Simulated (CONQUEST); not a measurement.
The system is SiC (Moissanite 3C).

```
CELL_PARAMETERS angstrom
3.08157 0.00000 0.00000
0.00000 3.08157 0.00000
0.00000 0.00000 4.35800
ATOMIC_POSITIONS crystal
Si 0.00000 0.00000 0.00000
Si 0.50000 0.50000 0.50000
C 0.00000 0.50000 0.25000
C 0.50000 0.00000 0.75000
```

Base run:

| Item | Value |
| --- | --- |
| Program | CONQUEST 1.3 |
| Functional | PBE |
| Potentials or basis | PseudoDojo NC PBE, SZP, grid cutoff 120 Ha |
| k mesh | 9 × 9 × 6 |
| Occupations | fermi-dirac, width 0.05 eV |
| Spin | no spin polarisation |

Its results: band gap on the k mesh 1.47 eV; pressure 12.4 GPa.

Problem. The run is repeated on the same cell with these changes: potentials or basis from PseudoDojo NC PBE, SZP, grid cutoff 120 Ha to PseudoDojo NC PBE, SZ, grid cutoff 120 Ha. What comes out?

Solution. Band gap on the k mesh 3.98 eV; pressure 26.7 GPa.

Caveats: the atomic basis is small; an odd mesh through Γ misses points on the zone boundary, where band edges often lie; the basis of atomic orbitals isn't converged, which shifts pressures, moduli and gaps; the run breaks the cell's symmetry a little; so large a pressure means that the cell lies far from this level's equilibrium, or that cutoff or potentials fall short (some runs).

Timing: of two timed runs behind this (PBE single point), the shorter took 6.9 s of wall time and the longer 22 s, on one thread of AMD EPYC 9R45 (Zen 5). Launch command: `Conquest`. The hosts were shared, so the times are rough.
